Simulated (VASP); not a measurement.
# LaH3 (Fm-3m) in VASP: a series of runs

The runs below take LaH3 through single point, with LDA.

Program: VASP 6.6.1. These are calculated values, not measurements. Logs are shortened: lines on timing, memory, paths and dates and some standing lists are left out, and cuts for length are marked.

**1. The structure**

The structure is cubic, space group Fm-3m (No. 225). The conventional cell has a = 5.573 Å, b = 5.573 Å, c = 5.573 Å, α = 90.00°, β = 90.00°, γ = 90.00°. La (site symmetry m-3m) is surrounded by 8 H at 2.41 Å. Around H (site symmetry -43m) lie 4 La at 2.41 Å and 4 H at 2.41 Å. Around H (site symmetry m-3m) lie 8 H at 2.41 Å.

The cell comes from a database or a generator and needn't be the stable form of this composition.

**2. Single point, LDA**

File INCAR:

```
PREC = Accurate
ENCUT = 700
EDIFF = 1E-6
ISMEAR = 0
SIGMA = 0.05
LREAL = F
LASPH = T
NELM = 100
ALGO = Normal
ISIF = 2
LWAVE = F
LCHARG = F
GGA = CA
NBANDS = 15
ADDGRID = F
```

File KPOINTS:

```
regular mesh
0
Gamma
  2 2 2
```

File POSCAR:

```
LaH3
1.0
    0.0000000000      2.7864794500      2.7864794500
    2.7864794500      0.0000000000      2.7864794500
    2.7864794500      2.7864794500      0.0000000000
La H
1 3
Direct
    0.0000000000      0.0000000000      0.0000000000
    0.2500000000      0.2500000000      0.2500000000
    0.7500000000      0.7500000000      0.7500000000
    0.5000000000      0.5000000000      0.5000000000
```

Potentials or basis: VASP PAW LDA potentials, release 64 (La, H).

Run with:

```bash
$ cat potpaw_LDA.64/La/POTCAR potpaw_LDA.64/H/POTCAR > POTCAR
$ mpirun -np 1 vasp_std > vasp.out
```

OUTCAR:

```text
PREC = Accurate
   ENCUT = 700
   EDIFF = 1E-6
   ISMEAR = 0
   LREAL = F
   LASPH = T
   NELM = 100
   ISIF = 2
   GGA = CA

 Found      3 irreducible k-points:

 Following reciprocal coordinates:
            Coordinates               Weight
  0.000000  0.000000  0.000000      1.000000
  0.500000  0.000000  0.000000      4.000000
  0.500000  0.500000  0.000000      3.000000
   k-points           NKPTS =      3   k-points in BZ     NKDIM =      3   number of bands    NBANDS=     15
   number of dos      NEDOS =    301   number of ions     NIONS =      4
   total plane-waves  NPLWV =  46656
   dimension x,y,z NGX =    36 NGY =   36 NGZ =   36
   dimension x,y,z NGXF=    72 NGYF=   72 NGZF=   72
   ions per type =               1   3
   NGX,Y,Z   is equivalent  to a cutoff of  15.19, 15.19, 15.19 a.u.
   NGXF,Y,Z  is equivalent  to a cutoff of  30.37, 30.37, 30.37 a.u.
 SYSTEM =  unknown system
   PREC   = accura    normal or accurate (medium, high low for compatibility)
   ISTART =      0    job   : 0-new  1-cont  2-samecut
   ICHARG =      2    charge: 1-file 2-atom 10-const
   ISPIN  =      1    spin polarized calculation?
   LNONCOLLINEAR =      F non collinear calculations
   LSORBIT =      F    spin-orbit coupling
   LASPH  =      T    aspherical Exc in radial PAW
   ENCUT  =  700.0 eV  51.45 Ry    7.17 a.u.   8.50  8.50  8.50*2*pi/ulx,y,z
   NELM   =    100;   NELMIN=  2; NELMDL= -5     # of ELM steps
   EDIFF  = 0.1E-05   stopping-criterion for ELM
   LREAL  =      F    real-space projection
   EDIFFG = 0.1E-04   stopping-criterion for IOM
   NSW    =      0    number of steps for IOM
   IBRION =     -1    ionic relax: 0-MD 1-quasi-New 2-CG
   NFREE  =      0    steps in history (QN), initial steepest desc. (CG)
   ISIF   =      2    stress and relaxation
   ISYM   =      2    0-nonsym 1-usesym 2-fastsym
   POTIM  = 0.5000    time-step for ionic-motion
   TEBEG  =    0.0;   TEEND  =   0.0 temperature during run
   PSTRESS=    0.0 pullay stress
   NELECT =      14.0000    total number of electrons
   NUPDOWN=      -1.0000    fix difference up-down
   EMIN   =  10.00;   EMAX   =-10.00  energy-range for DOS
   EFERMI =   0.00;   METHOD = LEGACY
   ISMEAR =     0;   SIGMA  =   0.05  broadening in eV -4-tet -1-fermi 0-gaus
   EFERMI_NEDOS =   21; number of points for ismear=-14 and -15
   IALGO  =     38    algorithm
   IMIX   =      4    mixing-type and parameters
     AMIX     =   0.40;   BMIX     =  1.00
     AMIX_MAG =   1.60;   BMIX_MAG =  1.00
  volume/ion in A,a.u.               =      10.82        73.00
  Fermi-wavevector in a.u.,A,eV,Ry     =   1.123876  2.123817 17.185477  1.263097
  Thomas-Fermi vector in A             =   2.260545
   LORBIT       =      0    0 simple, 1 ext, 2 COOP (PROOUT), +10 PAW based schemes
   GGA     = CA    functional components
   LHFCALC =     F    Hartree Fock is set to
   AEXX    =    0.0000 exact exchange contribution
   IVDW    =     0    specifies the selected vdW correction
   LEPSILON=     F    determine dielectric tensor
   LRPA    =     F    only Hartree local field effects (RPA)
 non-spin polarized calculation
 Gauss-broadening in eV      SIGMA  =   0.05
  energy-cutoff  :      700.00
  volume of cell :       43.27
 maximum number of plane-waves:      1837
 NGX is ok and might be reduce to    36
   NGX = 17   NGY = 17   NGZ = 17

 number of electron      14.0000000 magnetization

 Free energy of the ion-electron system (eV)
  ---------------------------------------------------
  ext. energy  EPLUGINS =         0.00000000
  ---------------------------------------------------
  free energy    TOTEN  =       -17.52491872 eV

  energy without entropy =      -17.51036268  energy(sigma->0) =      -17.51764070

 E-fermi :   7.6474     XC(G=0): -10.2799

 val. band max:        5.5290164655   @ k =   0.5000   0.0000   0.0000
 cond. band min:       7.6880804385   @ k =   0.5000   0.0000   0.0000
 fundamental gap:      2.1590639730
 Fermi energy:         7.6474094616

 k-point     1 :       0.0000    0.0000    0.0000
  band No.  band energies     occupation
      1     -25.4831      2.00000
      2      -8.8030      2.00000
      3      -8.8030      2.00000
      4      -8.8030      2.00000
      5      -0.4363      2.00000
      6       4.7864      2.00000
      7       7.8701      0.00000
      8       7.8701      0.00000
      9       7.8701      0.00000
     10       8.0984      0.00000
     11       8.9777      0.00000
     12       8.9777      0.00000
     13       8.9777      0.00000
     14       9.6087      0.00000
     15       9.6087      0.00000

 k-point     2 :       0.5000    0.0000    0.0000
  band No.  band energies     occupation
      1     -25.3500      2.00000
      2     -10.0160      2.00000
      3      -8.9341      2.00000
      4      -8.9341      2.00000
      5       1.6303      2.00000
      6       3.5968      2.00000
      7       5.5290      2.00000
      8       7.6881      0.25000
      9       7.6881      0.25000
     10       9.0674      0.00000
     11       9.0674      0.00000
     12       9.4968      0.00000
     13       9.4968      0.00000
     14       9.4988      0.00000
     15       9.6241      0.00000

 k-point     3 :       0.5000    0.5000    0.0000
  band No.  band energies     occupation
      1     -25.3071      2.00000
      2      -9.9472      2.00000
      3      -9.1700      2.00000
      4      -9.1700      2.00000
      5       2.0659      2.00000
      6       2.0691      2.00000
      7       4.6671      2.00000
      8       9.0386      0.00000
      9       9.0386      0.00000
     10       9.1812      0.00000
     11       9.4197      0.00000
     12       9.4197      0.00000
     13       9.4198      0.00000
     14       9.6873      0.00000
     15      12.1131      0.00000

------------------------ aborting loop because EDIFF is reached ----------------------------------------

  FORCE on cell =-STRESS in cart. coord.  units (eV):
  Direction    XX          YY          ZZ          XY          YZ          ZX
  --------------------------------------------------------------------------------------
  -------------------------------------------------------------------------------------
  Total        0.0816031      0.0816031      0.0816031      0.0000000      0.0000000     -0.0000000
  in kB        3.0214800      3.0214800      3.0214800      0.0000000      0.0000000     -0.0000000
  external PRESSURE =       3.0214800 kB  Pullay stress =       0.0000000 kB

 VOLUME and BASIS-vectors are now :
 -----------------------------------------------------------------------------
  energy-cutoff  :      700.00
  volume of cell :       43.27
      direct lattice vectors                 reciprocal lattice vectors
     0.000000000  2.786479450  2.786479450    -0.179437892  0.179437892  0.179437892
     2.786479450  0.000000000  2.786479450     0.179437892 -0.179437892  0.179437892
     2.786479450  2.786479450  0.000000000     0.179437892  0.179437892 -0.179437892

 POSITION                                       TOTAL-FORCE (eV/Angst)
 -----------------------------------------------------------------------------------
      0.00000      0.00000      0.00000        -0.000000      0.000000      0.000000
      1.39324      1.39324      1.39324        -0.000000     -0.000000     -0.000000
      4.17972      4.17972      4.17972         0.000000     -0.000000      0.000000
      2.78648      2.78648      2.78648        -0.000000      0.000000      0.000000
 -----------------------------------------------------------------------------------
    total drift:                               -0.000000      0.000000      0.000000

  FREE ENERGIE OF THE ION-ELECTRON SYSTEM (eV)
  ---------------------------------------------------
  free  energy   TOTEN  =       -17.5249187198 eV

  energy  without entropy=      -17.5103626771  energy(sigma->0) =      -17.51764070
```

It used 5.1 s of CPU time on 1 thread of Intel(R) Xeon(R) Platinum 8488C (Sapphire Rapids), with other jobs on the host, which was overloaded at the time.

These settings aren't checked as converged: the numbers below hold their error.

What came out:

| Item | Value |
| --- | --- |
| Free energy | -17.5249 eV |
| Pressure | 0.3 GPa |
| Band gap on the k mesh | none (metal or under the smearing width) |

Caveat: the k mesh is coarse (spacing up to 0.98 Å⁻¹), so the values aren't converged.

**3. Single point, LDA**

INCAR is that of step 2.

KPOINTS is that of step 2.

File POSCAR:

```
LaH3
1.0
    0.0000000000      2.7864794500      2.7864794500
    2.7864794500      0.0000000000      2.7864794500
    2.7864794500      2.7864794500      0.0000000000
La H
1 3
Direct
    0.0010720000     -0.0024160000     -0.0049440000
    0.2532360000      0.2274950000      0.2357170000
    0.7573300000      0.7385030000      0.7643790000
    0.4948670000      0.5128930000      0.4979460000
```

Potentials or basis: VASP PAW LDA potentials, release 64 (La, H).

Run with:

```bash
$ cat potpaw_LDA.64/La/POTCAR potpaw_LDA.64/H/POTCAR > POTCAR
$ mpirun -np 1 vasp_std > vasp.out
```

Wall time 12 s (1 thread of Intel Xeon Platinum 8488C (Sapphire Rapids), shared host); peak memory 0.18 GiB.

These settings aren't checked as converged: the numbers below hold their error.

Results:

| Item | Value |
| --- | --- |
| Free energy | -17.4989 eV |
| Pressure | 0.6 GPa |
| Largest force | 0.256 eV/Å |
| Band gap on the k mesh | none (metal or under the smearing width) |

Caveat: the k mesh is coarse (spacing up to 0.98 Å⁻¹), so the values aren't converged.

**4. Single point, LDA**

Edit INCAR of step 3 so:

```diff
@@ -1,3 +1,3 @@
 PREC = Accurate
-ENCUT = 700
+ENCUT = 400
 EDIFF = 1E-6
```

File KPOINTS:

```
regular mesh
0
Gamma
  3 3 3
```

File POSCAR:

```
LaH3
1.0
    0.0000000000      2.7864794500      2.7864794500
    2.7864794500      0.0000000000      2.7864794500
    2.7864794500      2.7864794500      0.0000000000
La H
1 3
Direct
    0.0000000000      0.0000000000      0.0000000000
    0.2500000000      0.2500000000      0.2500000000
    0.7500000000      0.7500000000      0.7500000000
    0.5000000000      0.5000000000      0.5000000000
```

Potentials or basis: VASP PAW LDA potentials, release 64 (La, H).

Run with:

```bash
$ cat potpaw_LDA.64/La/POTCAR potpaw_LDA.64/H/POTCAR > POTCAR
$ mpirun -np 1 vasp_std > vasp.out
```

OUTCAR:

```text
PREC = Accurate
   ENCUT = 400
   EDIFF = 1E-6
   ISMEAR = 0
   LREAL = F
   LASPH = T
   NELM = 100
   ISIF = 2
   GGA = CA

 Found      4 irreducible k-points:

 Following reciprocal coordinates:
            Coordinates               Weight
  0.000000  0.000000  0.000000      1.000000
  0.333333  0.000000  0.000000      8.000000
  0.333333  0.333333  0.000000      6.000000
 -0.333333  0.333333  0.000000     12.000000
[... 149 lines left out ...]
  FORCE on cell =-STRESS in cart. coord.  units (eV):
  Direction    XX          YY          ZZ          XY          YZ          ZX
  --------------------------------------------------------------------------------------
  -------------------------------------------------------------------------------------
  Total       -1.0305812     -1.0305812     -1.0305812      0.0000000     -0.0000000      0.0000000
  in kB      -38.1588481    -38.1588481    -38.1588481      0.0000000     -0.0000000      0.0000000
  external PRESSURE =     -38.1588481 kB  Pullay stress =       0.0000000 kB

 VOLUME and BASIS-vectors are now :
 -----------------------------------------------------------------------------
  energy-cutoff  :      400.00
  volume of cell :       43.27
      direct lattice vectors                 reciprocal lattice vectors
     0.000000000  2.786479450  2.786479450    -0.179437892  0.179437892  0.179437892
     2.786479450  0.000000000  2.786479450     0.179437892 -0.179437892  0.179437892
     2.786479450  2.786479450  0.000000000     0.179437892  0.179437892 -0.179437892

 POSITION                                       TOTAL-FORCE (eV/Angst)
 -----------------------------------------------------------------------------------
      0.00000      0.00000      0.00000         0.000000      0.000000      0.000000
      1.39324      1.39324      1.39324        -0.000000     -0.000000      0.000000
      4.17972      4.17972      4.17972         0.000000      0.000000     -0.000000
      2.78648      2.78648      2.78648         0.000000      0.000000      0.000000
 -----------------------------------------------------------------------------------
    total drift:                               -0.000000     -0.000000      0.000000

  FREE ENERGIE OF THE ION-ELECTRON SYSTEM (eV)
  ---------------------------------------------------
  free  energy   TOTEN  =       -18.3531089463 eV

  energy  without entropy=      -18.3478516996  energy(sigma->0) =      -18.35048032
```

Wall time 6.6 s (1 thread of Intel Xeon Platinum 8488C (Sapphire Rapids), shared host); peak memory 0.14 GiB.

The run converged, but some of its settings lie outside the range that counts as converged, so its numbers aren't taken as properties of the crystal.

Results:

```
Free energy            : -18.3531 eV
Pressure               : -3.8 GPa
Band gap on the k mesh : none (metal or under the smearing width)
```

Caveat: the k mesh is coarse (spacing up to 0.65 Å⁻¹), so the values aren't converged.

**5. Single point, LDA**

INCAR is that of step 4.

KPOINTS is that of step 4.

File POSCAR:

```
LaH3
1.0
    0.0000000000      2.7864794500      2.7864794500
    2.7864794500      0.0000000000      2.7864794500
    2.7864794500      2.7864794500      0.0000000000
La H
1 3
Direct
    0.0010720000     -0.0024160000     -0.0049440000
    0.2532360000      0.2274950000      0.2357170000
    0.7573300000      0.7385030000      0.7643790000
    0.4948670000      0.5128930000      0.4979460000
```

Run with:

```bash
$ cat potpaw_LDA.64/La/POTCAR potpaw_LDA.64/H/POTCAR > POTCAR
$ mpirun -np 1 vasp_std > vasp.out
```

It took 9.5 s on 1 thread of Intel Xeon Platinum 8488C (Sapphire Rapids), shared host; peak memory 0.14 GiB.

These settings aren't checked as converged: the numbers below hold their error.

What came out:

- Free energy: -18.3337 eV
- Pressure: -3.5 GPa
- Largest force: 0.244 eV/Å
- Band gap on the k mesh: 0.17 eV, indirect (least direct gap 0.19 eV)

Caveat: the k mesh is coarse (spacing up to 0.65 Å⁻¹), so the values aren't converged; spin-orbit coupling is left out, which moves the levels of the heavy elements; an odd mesh through Γ misses points on the zone boundary, where band edges often lie.

**6. Single point, LDA**

Edit INCAR of step 5 so:

```diff
@@ -1,3 +1,3 @@
 PREC = Accurate
-ENCUT = 400
+ENCUT = 250
 EDIFF = 1E-6
```

File KPOINTS:

```
regular mesh
0
Gamma
  4 4 4
```

File POSCAR:

```
LaH3
1.0
    0.0000000000      2.7864794500      2.7864794500
    2.7864794500      0.0000000000      2.7864794500
    2.7864794500      2.7864794500      0.0000000000
La H
1 3
Direct
    0.0000000000      0.0000000000      0.0000000000
    0.2500000000      0.2500000000      0.2500000000
    0.7500000000      0.7500000000      0.7500000000
    0.5000000000      0.5000000000      0.5000000000
```

Potentials or basis: VASP PAW LDA potentials, release 64 (La, H).

Run with:

```bash
$ cat potpaw_LDA.64/La/POTCAR potpaw_LDA.64/H/POTCAR > POTCAR
$ mpirun -np 1 vasp_std > vasp.out
```

Run time: 6 s. Hardware: 1 thread of Intel Xeon Platinum 8488C (Sapphire Rapids), shared host; peak memory 0.12 GiB.

The run converged, but some of its settings lie outside the range that counts as converged, so its numbers aren't taken as properties of the crystal.

Results:

```yaml
Free_energy: -18.4662 eV
Band_gap_on_the_k_mesh: none (metal or under the smearing width)
```

Caveat: the k mesh is coarse (spacing up to 0.49 Å⁻¹), so the values aren't converged; the cutoff is under 1.25 times the usual one of these potentials, so pressure, stress and relaxed cells hold a basis-set (Pulay) error.

**7. For comparison**

An earlier run on the cell as given: functional PBE; potentials or basis VASP PAW PBE potentials, release 64 (La, H); cutoff 520 eV; k mesh 8 × 8 × 8; occupations fermi-dirac, width 0.05 eV; no spin polarisation.

- Pressure: -0.4 GPa
- Band gap on the k mesh: none (metal or under the smearing width)
